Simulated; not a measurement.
**ZrRu: elastic constants from stress and strain**

```yaml
crystal:
  lattice:
    - [3.25000, 0.00000, 0.00000]
    - [0.00000, 3.25000, 0.00000]
    - [0.00000, 0.00000, 3.25000]
  atoms:
    - { symbol: Zr, position: [0.50000, 0.50000, 0.50000] }
    - { symbol: Ru, position: [0.00000, 0.00000, 0.00000] }
```

Atoms are numbered in the order listed.

The conventional cell has a = 3.250 Å, b = 3.250 Å, c = 3.250 Å, α = 90.00°, β = 90.00°, γ = 90.00°. Zr (atom 1) is surrounded by 8 Ru at 2.81 Å. Ru (atom 2) is surrounded by 8 Zr at 2.81 Å.

The cell comes from COD entry 1539013, which wasn't checked; take it as a given geometry.

These are results of DFT, PBEsol, all-electron LAPW, scalar-relativistic, not measurements.

The runs use a Γ-centred 13×13×13 k mesh, Fermi–Dirac smearing of 0.08 eV, basis error target 0.25 meV/atom, no spin polarisation.

The unstrained cell is at -3.16 GPa. Large strains and very small stresses are left out. Each strain is applied once, with fractional coordinates held (clamped ions), and σ below is the change of stress, positive in tension. One finite strain gives stress–strain coefficients at this pressure with an error of the order of the strain times third-order constants, a few per cent for each per cent of strain. In a metal the k mesh adds noise of tens of per cent to soft shears.

**Question.** With equal xy, yz and zx engineering shear strains of -1 %, the run gives σxy = -0.67 GPa and γxy = 2εxy = -0.0100. Which stiffness follows?

**Answer.** C44 (clamped ions) = σxy/γxy = 67 GPa.

**Question.** Estimate the stiffness probed by this change, and the stress that it gives: equal xy, yz and zx engineering shear strains of +1 %.

**Answer.** σxy = 0.63 GPa and γxy = 2εxy = 0.0100, so C44 (clamped ions) = σxy/γxy = 63 GPa.

**Question.** The two estimates of C44 (clamped ions) differ. Why, and which value is best?

**Answer.** Finite strains add third-order terms, and in a metal the k mesh adds noise; two strains on one mesh can't tell these apart, so neither value is shown to be the better.

Time and hardware: 3 timed runs behind this (inputs of 2 atoms) needed 30 s to 1.7 min of wall time each, on one thread of Intel Xeon 6975P-C (Granite Rapids) or Intel Xeon Platinum 8488C (Sapphire Rapids). Launch command: `dft run input.yaml --threads 1 --pin off --max-ram 3072MiB --backend cpu --events-out ev --progress --plain --runs-dir out`. The hosts were shared, and the program was a development build.
